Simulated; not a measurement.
Input and command of a calculation (plane waves; scalar-relativistic PAW potentials unless the input names others):

```yaml
crystal:
  lattice:
    - [4.9011028542, 0.0, 0.0]
    - [0.0, 4.9011359624, 0.0]
    - [0.0, 0.0, 3.2642489683]
  atoms:
    - { symbol: Zr, position: [0.5, 0.5, 0.5] }
    - { symbol: Zr, position: [0.0, 0.0, 0.0] }
    - { symbol: O, position: [0.3058060867, 0.3058219974, 0.0] }
    - { symbol: O, position: [0.8058060867, 0.1941780026, 0.5] }
    - { symbol: O, position: [0.1941939133, 0.8058219974, 0.5] }
    - { symbol: O, position: [0.6941939133, 0.6941780026, 0.0] }
basis:
  ecutwfc: 420
kpoints:
  mp_grid: { grid: [6, 6, 8] }
hamiltonian:
  xc: pbe
scf:
  occupations: { method: gaussian, width: 0.02 }
  lower_state_search: light
output:
  forces: true
  eigenvalues: true
  stress: true
```

```bash
dft run input.yaml --threads 1 --pin off --max-ram 2560MiB --backend cpu --events-out ev --progress --plain --runs-dir out
```

Abridged log:
```
Pseudopotentials: kind: paw
Pseudopotential: Zr, paw, valence charge 12, recommended cutoff 420 eV (normal)
Pseudopotential: O, paw, valence charge 6, recommended cutoff 420 eV (normal)
Functional definition: PBE
Crystal: 6 atoms, lattice volume = 78.410 Å³
Basis set: ecut = 420 eV, 1535 PW (Γ), exchange–correlation on 72×72×48 points (8 copies of the dense FFT grid, shifted against one another)
Bands: 30, of which v1, the nominal top of the filled ones, is band 24 counted from 1 (23 counted from 0)
Symmetry: 8 space group operations
Space group: Pnnm (ITA 58), of the structure as read, at distance tolerance 4.3e-5 Å
k-points: 80 of 288
Initial density: superposition of atomic densities (neutral atoms: chi_scale 0, normalization atom), corrected by the library's trained network
Initial wavefunctions: pseudopotential atomic-orbital guess
Functional: x = pbe(κ = 0.804, μ = 0.21951497), c = pbe(β = 0.06672455)
SCF iter   1: F=—  HF=-10647.804622 eV  |F-HF|=—  |Δ(HF+E_count)|=         —  Δρ=2.60e-3  dr2=4.77e-3  ethr=1.77e-3  ⟨swp⟩=5.6  Hψ=9952  notcnv=0
SCF iter   2: F=—  HF=-10647.803580 eV  |F-HF|=—  |Δ(HF+E_count)|=   1.04e-3  Δρ=1.25e-3  dr2=7.68e-4  ethr=9.95e-6  ⟨swp⟩=2.0  Hψ=5316  notcnv=0  defer=124
SCF iter   3: F=—  HF=-10647.803578 eV  |F-HF|=—  |Δ(HF+E_count)|=   1.27e-6  Δρ=5.61e-4  dr2=1.96e-4  ethr=1.60e-6  ⟨swp⟩=2.0  Hψ=3249  notcnv=0  defer=44
automatic band count: iteration 3 solves 29 bands in place of 30: the levels show a gap, and the empty bands left out lie too high to hold charge; the band table lists the bands solved (type scf.n_extra_bands for more)
SCF iter   4: F=—  HF=-10647.803630 eV  |F-HF|=—  |Δ(HF+E_count)|=   5.15e-5  Δρ=9.44e-5  dr2=4.44e-6  ethr=4.09e-7  ⟨swp⟩=2.5  Hψ=3996  notcnv=0  defer=44
SCF iter   5: F=—  HF=-10647.803527 eV  |F-HF|=—  |Δ(HF+E_count)|=   1.03e-4  Δρ=1.38e-5  dr2=9.70e-8  ethr=2.08e-10  ⟨swp⟩=5.2  Hψ=10862  notcnv=0
SCF iter   6: F=-10647.803527 eV  HF=-10647.803527 eV  |F-HF|=1.28e-8  |Δ(HF+E_count)|=   1.41e-7  Δρ=3.50e-6  dr2=6.85e-9  ethr=2.02e-10  ⟨swp⟩=2.2  Hψ=7771  notcnv=0
SCF 1 converged in 6 iterations: F = -10647.803527 eV  dr2 = 6.85e-9
SCF converged after 6 iterations
Free energy (F): -10647.803527 eV
Harris-Foulkes:  -10647.803527 eV  (|F-HF|=1.28e-8)
Internal energy: -10647.803527 eV  (E = F + TS)
E sigma→0 (E₀):  -10647.803527 eV
Fermi energy:    10.590435 eV
--- Forces (eV/Å), atoms counted from 1 ---
  atom   1  Zr     0.00000000     0.00000000     0.00000000
  atom   2  Zr     0.00000000     0.00000000     0.00000000
  atom   3  O      0.00212324     0.00205778     0.00000000
  atom   4  O      0.00212324    -0.00205778     0.00000000
  atom   5  O     -0.00212324     0.00205778     0.00000000
  atom   6  O     -0.00212324    -0.00205778     0.00000000
--- Stress (GPa, compression-positive) ---
        0.006070       0.000000       0.000000
        0.000000       0.006073       0.000000
        0.000000       0.000000      -0.031580
  P = ⅓ Tr σ = -0.0065 GPa (-0.065 kbar)
```

Apart from outputs, empty bands and the relaxation, which only the reference makes, the input differs from a reference run on usual settings in scf.lower_state_search: not typed → "light". The reference, at the same geometry, ended its own course with pressure -0.01 GPa, largest force 0.003 eV/Å, gap on the mesh 3.57 eV. This run converged in 6 SCF iterations with an energy at zero smearing within 0.01 meV/atom of the reference's, pressure -0.01 GPa, largest force 0.003 eV/Å, gap on the mesh 3.57 eV.

The run took 7.4 s on 1 thread of AMD EPYC 7R13 Processor (Zen 3) (shared host), peak memory 0.48 GiB.